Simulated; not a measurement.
P:

```xyz
4
Lattice="1.6477 -5.4650 0.0000 1.6477 5.4650 0.0000 0.0000 0.0000 4.5436" Properties=species:S:1:pos:R:3 pbc="T T T"
P     1.6477   -4.4173    2.6754
P     1.6477    4.4173    1.8683
P     1.6477   -1.0477    0.4035
P     1.6477    1.0477    4.1401
```

Base run:

```yaml
Program: an electronic-structure code
Functional: r2SCAN
Potentials_or_basis: all-electron LAPW, scalar-relativistic
Cutoff: 221 eV
Density_cutoff: 886 eV
Basis_error_allowed: 0.002 eV/atom
k_mesh: 8 × 8 × 6
Occupations: fermi-dirac, width 0.05 eV
Spin: no spin polarisation
```

Its results: band gap on the k mesh 0.24 eV, direct; pressure 0.7 GPa; largest force 0.089 eV/Å.

**Question.** The run is repeated on the same cell with these changes: functional from r2SCAN to PBEsol. What comes out?

**Answer.** Band gap on the k mesh 0.01 eV, direct; pressure -0.6 GPa; largest force 0.294 eV/Å.

r2SCAN gives the wider gap, since meta-GGAs in the generalised Kohn-Sham scheme recover part of the derivative discontinuity.

Not every run made on this cell is shown here.

Wall times with 4 atoms in the input: r2SCAN band structure, 26 s; PBEsol band structure, 27 s. They ran on 2 threads of Intel Xeon Platinum 8259CL (Skylake/Cascade Lake). This isn't a like-for-like benchmark. The hosts were shared with other jobs. The program was a development build.
